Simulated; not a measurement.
# LaMg: from pressures at one cell to lattice constants

```cif
data_structure
_symmetry_space_group_name_H-M 'Pm-3m'
_symmetry_Int_Tables_number 221
_cell_length_a 3.9775
_cell_length_b 3.9775
_cell_length_c 3.9775
_cell_angle_alpha 90.000
_cell_angle_beta 90.000
_cell_angle_gamma 90.000
_cell_volume 62.93
loop_
_atom_site_label
_atom_site_type_symbol
_atom_site_symmetry_multiplicity
_atom_site_Wyckoff_symbol
_atom_site_fract_x
_atom_site_fract_y
_atom_site_fract_z
_atom_site_occupancy
La1 La 1 b 0.50000 0.50000 0.50000 1
Mg1 Mg 1 a 0.00000 0.00000 0.00000 1
```

The runs use the primitive cell with vectors (3.978, 0.000, 0.000), (0.000, 3.978, 0.000), (0.000, 0.000, 3.978) Å, to which the k mesh refers.

Structure from Materials Project entry mp-1104 (possibly hypothetical), not relaxed further.

Spin–orbit coupling is left out, though it moves levels of the heavy atoms by tenths of an eV or more.

All-electron LAPW, scalar-relativistic.

Numerical set-up: a Γ-centred 8×8×8 k mesh, Fermi–Dirac smearing of 0.08 eV, basis error target 0.25 meV/atom, no spin polarisation.

With PBEsol, a Birch–Murnaghan fit over five volumes gives V0 = 29.98 Å³/atom, B0 = 36.1 GPa and B0′ = 3.46. At the listed cell (31.46 Å³/atom) the functionals give these pressures:

```json
{"functional": "PBEsol", "P (GPa)": "-1.61"}
{"functional": "LDA", "P (GPa)": "-2.89"}
{"functional": "r²SCAN", "P (GPa)": "0.21"}
{"functional": "PBE", "P (GPa)": "-0.14"}
```

(1) Taking the stiffness at this cell, B = B0 + B0′P = 30.5 GPa, to hold for all functionals, estimate each one's zero-pressure volume for this shape.

(2) A second PBE run at V/V(cell) = 0.96 gives 1.31 GPa. Use both PBE points to improve its estimate.

## Answers

(1) Murnaghan's form from the cell, V0 = V (1 − B0′P/B)^(−1/B0′), gives r²SCAN 31.68, PBE 31.32 Å³/atom, against 29.98 for PBEsol; in length, r²SCAN +1.9 %, PBE +1.5 % from PBEsol. Each functional's own stiffness differs, by 20 to 30 % at times, and the shifts of volume are uncertain by as much. LDA lies too far from zero pressure for this estimate.

(2) The mean modulus over that step is −ΔP/Δln V = 36 GPa. A Murnaghan curve with the same B0′ through both points has B0 = 34 GPa and V0 = 31.33 Å³/atom, which confirms the first estimate of 31.32.

Cost: 9 timed runs behind this (inputs of 2 atoms) took 5.9 to 15 s of wall time each (median 8.4 s), on one thread (processor not recorded). Launch command of the longest: `dft run input.yaml --threads 1 --pin off --max-ram 2048MiB --backend cpu --events-out ev --progress --plain --runs-dir out`. The program was a development build.
